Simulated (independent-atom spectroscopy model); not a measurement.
Calculated for a thin film: kinematic factor at the mean atomic weight, Rutherford cross section in the laboratory frame with L'Ecuyer screening, area = atoms × cross section. Energy loss, isotope splitting and nuclear resonances are left out, resolution is ideal, and atoms about as light as the ion give no peak. Conditions: 0.2 MeV ¹H ions, scattering angle 170°.

Question: Which composition gives this spectrum?

```tsv
energy (keV)	relative intensity
186.8	76.9
189.3	100.0
191.1	70.1
```

In this model the signal per atom, relative to the largest, is 0.549 for the peak at 186.8, 0.714 for the peak at 189.3, 1.00 for the peak at 191.1.

A. SrNiGe₂
B. SrNiGe
C. SrNi₂Ge
D. SrNi₂Ge₂

Answer: D. Assignments: 186.8 Ni, 189.3 Ge, 191.1 Sr. Intensity over signal per atom gives Ni 76.9/0.549 ≈ 140, Ge 100.0/0.714 ≈ 140, Sr 70.1/1.00 ≈ 70, in the ratio 2 : 2 : 1.
